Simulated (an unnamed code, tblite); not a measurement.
Cs2PdCl4: GFN2-xTB, run from Python

These are simulated results from tblite 0.8.0, not measurements. The cell began as a measured structure and was relaxed with r2SCAN in plane waves (unnamed code). All runs are without spin polarisation.

It is tetragonal, P4/mmm (No. 123); conventional cell a = 7.515 Å, c = 4.657 Å, 37.57 Å³ an atom. Cs is surrounded by 8 Cl at 3.55 Å; Pd is surrounded by 4 Cl at 2.32 Å; Cl is surrounded by 1 Pd at 2.32 Å and 4 Cs at 3.55 Å.

tblite solves periodic systems at the zone centre alone, so the script builds a cluster of 2×2×2 conventional cells (56 atoms), which folds in a coarse mesh of k points.

The script, run.py:

```python
import json
from ase import Atoms
from ase.build import make_supercell
from ase.units import Bohr, GPa, Hartree
from tblite.interface import Calculator

atoms = Atoms(['Cs', 'Cs', 'Pd', 'Cl', 'Cl', 'Cl', 'Cl'],
              cell=[[7.51536881, 0.0, 0.0], [0.0, 7.51536881, 0.0], [0.0, 0.0, 4.65675461]],
              scaled_positions=[[0.0, 0.5, 0.5], [0.5, 0.0, 0.5], [0.0, 0.0, 0.0], [0.218564603, 0.218564603, 0.0], [0.781435397, 0.218564603, 0.0], [0.781435397, 0.781435397, 0.0], [0.218564603, 0.781435397, 0.0]],
              pbc=True)
cluster = make_supercell(atoms, [[2, 0, 0], [0, 2, 0], [0, 0, 2]])
calc = Calculator('GFN2-xTB', cluster.numbers, cluster.positions / Bohr, lattice=cluster.cell[:] / Bohr, periodic=cluster.pbc)
calc.set('temperature', 0.02 / Hartree)
calc.set('max-iter', 150)
res = calc.singlepoint()
levels = res.get('orbital-energies') * Hartree
nv = round(res.get('orbital-occupations').sum() / 2)
cells = len(cluster) // len(atoms)
out = {'energy_per_cell': res.get('energy') * Hartree / cells, 'homo': levels[nv - 1], 'lumo': levels[nv],
       'stress': (-res.get('virial') * Hartree / cluster.get_volume() / GPa).tolist(), 'charges': res.get('charges')[:len(atoms)].tolist(), 'electrons': 2 * nv / cells}
json.dump(out, open('results.json', 'w'))
for key, value in out.items():
    print(key, value)
```

Command: `python run.py`.

Output:

```
------------------------------------------------------------
  cycle        total energy    energy error   density error
------------------------------------------------------------
      1     -187.8877931017  -1.8794275E+02   5.8270430E-01
      2     -188.4916258396  -6.0383274E-01   3.7150856E-01
      3     -188.9871623542  -4.9553651E-01   3.3595487E-01
      4     -188.7512192573   2.3594310E-01   4.0349321E-01
      5     -189.0065484577  -2.5532920E-01   1.8976758E-01
      6     -189.0645361601  -5.7987702E-02   6.1113598E-02
      7     -189.0697463774  -5.2102173E-03   8.3253585E-02
      8     -189.0739742480  -4.2278706E-03   3.9828452E-02
      9     -189.0754748662  -1.5006182E-03   1.4410138E-03
     10     -189.0751988208   2.7604542E-04   1.8283395E-02
     11     -189.0754484164  -2.4959560E-04   7.2670997E-03
     12     -189.0754973941  -4.8977707E-05   2.3145277E-03
     13     -189.0755037778  -6.3836683E-06   4.2702237E-04
     14     -189.0755040394  -2.6161638E-07   3.8306347E-04
     15     -189.0755041086  -6.9203850E-08   2.2266896E-04
     16     -189.0755041539  -4.5364970E-08   1.3899369E-05
------------------------------------------------------------

energy_per_cell -643.125816410593
homo -11.069451293962082
lumo -9.198083741397166
stress [[-6.09791041584906, -3.1771274121507646e-06, -2.7854200161381954e-06], [-3.177127412078878e-06, -6.097910415847651, -2.7854200357728388e-06], [-2.785420016068453e-06, -2.7854200357168516e-06, -4.481585925090848]]
charges [0.7662872295502494, 0.7662872295502619, -0.3968897027117607, -0.28391468455404195, -0.2839076095041324, -0.2839005330518653, -0.2839076095041323]
electrons 40.0
```

The cycle table is in hartree for the whole cluster, and the lines after it are in eV (the energy for one cell). The printed stress is in GPa and positive in compression, and the pressure is its mean diagonal.

GFN2-xTB gives a gap of 1.87 eV. On the same cell, plane-wave PBE (unnamed code, 4×4×6 k points and the special points) gives a gap of 1.72 eV and r2SCAN a gap of 2.01 eV; on shared hosts these took about 20 and 49 core-seconds on the 7-atom cell. Spin-orbit coupling, left out in all these runs, can cut or reorder the gap by tenths of an eV, up to about 1 eV with Pb or Bi. xTB was fitted to molecules, so gaps, charges and pressures of solids can be far off, and the gap also depends on the size of the cluster.

The same script was run on cells scaled at fixed shape and fractional coordinates:

```csv
volume (Å³/atom),energy (meV/atom),"pressure (GPa, positive in compression)",gap (eV)
33.07,-162.8,-6.02,2.48
35.32,-79.9,-5.77,2.15
37.57,0.0,-5.56,1.87
39.83,77.8,-5.48,1.64
42.08,153.8,-5.34,1.44
```

The minimum lies beyond the smallest of these volumes.

xTB was fitted mostly to molecules, and a small cluster samples few k points, so gaps, pressures and kinks along a curve can be far from a solid's.

The runs are scalar-relativistic, without spin-orbit coupling.
